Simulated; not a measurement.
Runs of the program on TlBr. It takes space group Pm-3m (No. 221, cubic). The conventional cell has a = 3.980 Å, b = 3.980 Å, c = 3.980 Å, α = 90.00°, β = 90.00°, γ = 90.00°. Tl (site symmetry m-3m) is surrounded by 8 Br at 3.45 Å. Around Br (site symmetry m-3m) lie 8 Tl at 3.45 Å.

```csv
task,level,cell,points for each segment of the path,gap on the mesh (eV),pressure (GPa),relaxed volume (Å³/atom)
band structure,PBE0,as given,4,3.18,0.9,-
relaxation of cell and atoms,HSEsol,relaxed,-,(d),0.0,(a)
relaxation of cell and atoms,HSE03,relaxed,-,2.51,0.0,(b)
relaxation of cell and atoms,B3LYP,relaxed,-,3.34,0.0,35.67
band structure,HSEsol,as given,4,2.42,-0.8,-
relaxation of cell and atoms,PBE0,relaxed,-,3.30,0.0,32.77
band structure,B3LYP,as given,4,3.05,2.9,-
relaxation of cell and atoms,HSE06,relaxed,-,2.68,0.0,(c)
```

Alike in all rows: potentials or basis built-in PAW; no spin polarisation; k mesh 4 × 4 × 4; cutoff (eV) 420; smearing fermi-dirac 0.05 eV.

Task: Fill in the values left out.

Result: (a) 30.54; (b) 32.93; (c) 32.91; (d) 2.32.

Caveats: spin-orbit coupling is left out, which as a rule narrows the gap of such compounds by several tenths of an eV; the PAW data sets come from PBE, with cores solved anew for the run's functional, which leaves a small shift of forces and pressure; the plane-wave basis is chosen anew once the cell has moved, so the energies of steps on either side of that aren't comparable (some runs); the thresholds are loose for stress (some runs); the volume moved by +13 % from the deposited cell, more than functionals usually miss (some runs).

A k mesh can miss the band edges, and the runs leave out spin-orbit coupling on Br, Tl.

Time and hardware: 8 timed runs behind this (inputs of 2 atoms) needed 79 s to 5.4 min of wall time each (median 2.7 min), on 2 threads of Intel Xeon at 2.5 GHz (Skylake/Cascade Lake). Of these: HSEsol cell relaxation, 79 s; HSE03 cell relaxation, 84 s; HSEsol band structure, 2.5 min; HSE06 cell relaxation, 2.8 min; PBE0 band structure, 3.6 min; B3LYP band structure, 5.4 min. This isn't a like-for-like benchmark. The hosts were shared with other jobs. The program was a development build.
